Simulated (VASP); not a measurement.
# CdO (Monteponite) (Fm-3m) in VASP: a series of runs

One crystal, CdO (Monteponite), is run at these levels: PBE, vdW-DF-cx, vdW-DF2; tasks: single point, relaxation of cell and atoms.

Everything below comes from runs of VASP 6.6.1. Logs are shortened: lines on timing, memory, paths and dates and some standing lists are left out, and cuts for length are marked.

**1. The crystal as given**

The structure is cubic, space group Fm-3m (No. 225). The conventional cell has a = 4.699 Å, b = 4.699 Å, c = 4.699 Å, α = 90.00°, β = 90.00°, γ = 90.00°. Around Cd (site symmetry m-3m) lie 6 O at 2.35 Å. Around O (site symmetry m-3m) lie 6 Cd at 2.35 Å.

**2. Single point, PBE**

Contents of INCAR:

```
ALGO = Fast ; EDIFF = 1E-7
ENCUT = 520 ; GGA = PE
ISIF = 2 ; ISMEAR = 0
LASPH = True ; LCHARG = False
LREAL = False ; LWAVE = False
NBANDS = 16 ; NELM = 100
PREC = Accurate ; SIGMA = 0.013000000000000001
```

Contents of KPOINTS:

```
k-points
0
Gamma
  10 10 10
```

Contents of POSCAR:

```
CdO
1.0
    0.0000000000      2.3495000000      2.3495000000
    2.3495000000      0.0000000000      2.3495000000
    2.3495000000      2.3495000000      0.0000000000
Cd O
1 1
Direct
    0.0000000000      0.0000000000      0.0000000000
    0.5000000000      0.5000000000      0.5000000000
```

Potentials or basis: VASP PAW PBE potentials, release 64 (Cd, O).

Command:

```
cat potpaw_PBE.64/Cd/POTCAR potpaw_PBE.64/O/POTCAR > POTCAR
mpirun -np 1 vasp_std > vasp.out
```

OUTCAR:

```text
EDIFF = 1E-7
   ENCUT = 520
   GGA = PE
   ISIF = 2
   ISMEAR = 0
   LASPH = True
   LREAL = False
   NELM = 100
   PREC = Accurate

 ion  position               nearest neighbor table
   1  0.000  0.000  0.000-   2 2.35   2 2.35   2 2.35   2 2.35   2 2.35   2 2.35
   2  0.500  0.500  0.500-   1 2.35   1 2.35   1 2.35   1 2.35   1 2.35   1 2.35

  LATTYP: Found a face centered cubic cell.
 ALAT       =     4.6990000000

  Lattice vectors:

 A1 = (   0.0000000000,   2.3495000000,   2.3495000000)
 A2 = (   2.3495000000,   0.0000000000,   2.3495000000)
 A3 = (   2.3495000000,   2.3495000000,   0.0000000000)

Analysis of symmetry for initial positions (statically):
=====================================================================
 Subroutine PRICEL returns:
 Original cell was already a primitive cell.

 Routine SETGRP: Setting up the symmetry group for a
 face centered cubic supercell.

 Subroutine GETGRP returns: Found 48 space group operations
 (whereof 48 operations were pure point group operations)
 out of a pool of 48 trial point group operations.

The static configuration has the point symmetry O_h .

Analysis of symmetry for dynamics (positions and initial velocities):
=====================================================================
 Subroutine PRICEL returns:
 Original cell was already a primitive cell.

 Routine SETGRP: Setting up the symmetry group for a
 face centered cubic supercell.

 Subroutine GETGRP returns: Found 48 space group operations
 (whereof 48 operations were pure point group operations)
 out of a pool of 48 trial point group operations.

The dynamic configuration has the point symmetry O_h .

 Subroutine INISYM returns: Found 48 space group operations
 (whereof 48 operations are pure point group operations),
 and found     1 'primitive' translations

----------------------------------------------------------------------------------------

                                     Primitive cell

  volume of cell :      25.9392

  direct lattice vectors                    reciprocal lattice vectors
     0.000000000  2.349500000  2.349500000    -0.212811236  0.212811236  0.212811236
     2.349500000  0.000000000  2.349500000     0.212811236 -0.212811236  0.212811236
     2.349500000  2.349500000  0.000000000     0.212811236  0.212811236 -0.212811236

  length of vectors
     3.322694765  3.322694765  3.322694765     0.368599874  0.368599874  0.368599874

  position of ions in fractional coordinates (direct lattice)
     0.000000000  0.000000000  0.000000000
     0.500000000  0.500000000  0.500000000

  ion indices of the primitive-cell ions
[... 79 lines left out ...]
   IBRION =     -1    ionic relax: 0-MD 1-quasi-New 2-CG
   NFREE  =      0    steps in history (QN), initial steepest desc. (CG)
   ISIF   =      2    stress and relaxation
   ISYM   =      2    0-nonsym 1-usesym 2-fastsym
   POTIM  = 0.5000    time-step for ionic-motion
   TEBEG  =    0.0;   TEEND  =   0.0 temperature during run
   PSTRESS=    0.0 pullay stress
   NELECT =      18.0000    total number of electrons
   NUPDOWN=      -1.0000    fix difference up-down
   EMIN   =  10.00;   EMAX   =-10.00  energy-range for DOS
   EFERMI =   0.00;   METHOD = LEGACY
   ISMEAR =     0;   SIGMA  =   0.01  broadening in eV -4-tet -1-fermi 0-gaus
   EFERMI_NEDOS =   21; number of points for ismear=-14 and -15
   IALGO  =     68    algorithm
   IMIX   =      4    mixing-type and parameters
     AMIX     =   0.40;   BMIX     =  1.00
     AMIX_MAG =   1.60;   BMIX_MAG =  1.00
  volume/ion in A,a.u.               =      12.97        87.52
  Fermi-wavevector in a.u.,A,eV,Ry     =   1.449373  2.738918 28.581522  2.100683
  Thomas-Fermi vector in A             =   2.567107
   LORBIT       =      0    0 simple, 1 ext, 2 COOP (PROOUT), +10 PAW based schemes
   GGA     = PE    functional components
   LHFCALC =     F    Hartree Fock is set to
   AEXX    =    0.0000 exact exchange contribution
   IVDW    =     0    specifies the selected vdW correction
   LEPSILON=     F    determine dielectric tensor
   LRPA    =     F    only Hartree local field effects (RPA)
 non-spin polarized calculation
 RMM-DIIS sequential band-by-band and
 Gauss-broadening in eV      SIGMA  =   0.01
  energy-cutoff  :      520.00
  volume of cell :       25.94
 maximum number of plane-waves:       725
 NGX is ok and might be reduce to    28
   NGX = 13   NGY = 13   NGZ = 13

 number of electron      18.0000002 magnetization

 Free energy of the ion-electron system (eV)
  ---------------------------------------------------
  ext. energy  EPLUGINS =         0.00000000
  ---------------------------------------------------
  free energy    TOTEN  =        -7.69642512 eV

  energy without entropy =       -7.69639484  energy(sigma->0) =       -7.69640998

 E-fermi :   2.0505     XC(G=0): -11.6986

 val. band max:        2.0398846453   @ k =   0.5000   0.0000   0.0000
 cond. band min:       2.6429076240   @ k =   0.1000   0.0000   0.0000
 fundamental gap:      0.6030229787
 Fermi energy:         2.0504588669

 k-point     1 :       0.0000    0.0000    0.0000
  band No.  band energies     occupation
      1     -15.3281      2.00000
      2      -4.6661      2.00000
      3      -4.6661      2.00000
      4      -4.6661      2.00000
      5      -4.3597      2.00000
      6      -4.3597      2.00000
[... 433 lines left out ...]
      3      -4.7450      2.00000
      4      -4.3747      2.00000
      5      -4.2001      2.00000
      6      -4.0729      2.00000
[... 8 lines left out ...]
     15      25.7983      0.00000
     16      26.3196      0.00000

 [... further k-points ...]

------------------------ aborting loop because EDIFF is reached ----------------------------------------

  FORCE on cell =-STRESS in cart. coord.  units (eV):
  Direction    XX          YY          ZZ          XY          YZ          ZX
  --------------------------------------------------------------------------------------
  -------------------------------------------------------------------------------------
  Total        1.2310004      1.2310004      1.2310004      0.0000000      0.0000000      0.0000000
  in kB       76.0348065     76.0348065     76.0348065      0.0000000      0.0000000      0.0000000
  external PRESSURE =      76.0348065 kB  Pullay stress =       0.0000000 kB

 VOLUME and BASIS-vectors are now :
 -----------------------------------------------------------------------------
  energy-cutoff  :      520.00
  volume of cell :       25.94
      direct lattice vectors                 reciprocal lattice vectors
     0.000000000  2.349500000  2.349500000    -0.212811236  0.212811236  0.212811236
     2.349500000  0.000000000  2.349500000     0.212811236 -0.212811236  0.212811236
     2.349500000  2.349500000  0.000000000     0.212811236  0.212811236 -0.212811236

 POSITION                                       TOTAL-FORCE (eV/Angst)
 -----------------------------------------------------------------------------------
      0.00000      0.00000      0.00000         0.000000      0.000000      0.000000
      2.34950      2.34950      2.34950        -0.000000      0.000000     -0.000000
 -----------------------------------------------------------------------------------
    total drift:                                0.000000      0.000000      0.000000

  FREE ENERGIE OF THE ION-ELECTRON SYSTEM (eV)
  ---------------------------------------------------
  free  energy   TOTEN  =        -7.6964251169 eV

  energy  without entropy=       -7.6963948402  energy(sigma->0) =       -7.69640998
```

OSZICAR:

```text
N       E                     dE             d eps       ncg     rms          rms(c)
DAV:   1     0.114661155128E+03    0.11466E+03   -0.10272E+04  1552   0.115E+03
DAV:   2    -0.626970498144E+01   -0.12093E+03   -0.11182E+03  1720   0.288E+02
DAV:   3    -0.950092847954E+01   -0.32312E+01   -0.32261E+01  1816   0.520E+01
DAV:   4    -0.950783705536E+01   -0.69086E-02   -0.69085E-02  1904   0.236E+00
DAV:   5    -0.950785645650E+01   -0.19401E-04   -0.19401E-04  1880   0.113E-01    0.106E+01
RMM:   6    -0.782036673518E+01    0.16875E+01   -0.34794E+00  1573   0.106E+01    0.954E+00
RMM:   7    -0.771575519178E+01    0.10461E+00   -0.15947E-01  1601   0.327E+00    0.474E+00
RMM:   8    -0.769923409959E+01    0.16521E-01   -0.64940E-02  1640   0.240E+00    0.704E-01
RMM:   9    -0.769639739892E+01    0.28367E-02   -0.33919E-03  1691   0.526E-01    0.127E-01
RMM:  10    -0.769661172341E+01   -0.21432E-03   -0.16035E-03  1727   0.258E-01    0.136E-01
RMM:  11    -0.769647121328E+01    0.14051E-03   -0.70158E-05  1667   0.591E-02    0.652E-02
RMM:  12    -0.769642529065E+01    0.45923E-04   -0.14244E-04  1667   0.775E-02    0.416E-03
RMM:  13    -0.769642517934E+01    0.11131E-06   -0.30339E-06  1577   0.151E-02    0.275E-03
RMM:  14    -0.769642511692E+01    0.62424E-07   -0.35634E-07  1419   0.491E-03
   1 F= -.76964251E+01 E0= -.76964100E+01  d E =-.302767E-04
```

Wall time 47 s (1 thread of Intel Xeon Platinum 8375C at 2.90GHz (Ice Lake), shared host); peak memory 0.16 GiB.

Results:

- Free energy: -7.6964 eV
- Pressure: 7.6 GPa
- Band gap on the k mesh: none (metal or under the smearing width)

Caveat: this crystal is a semiconductor, whose small gap the functional closes, so the metal is an error of the method.

[end of part 1 of 2]
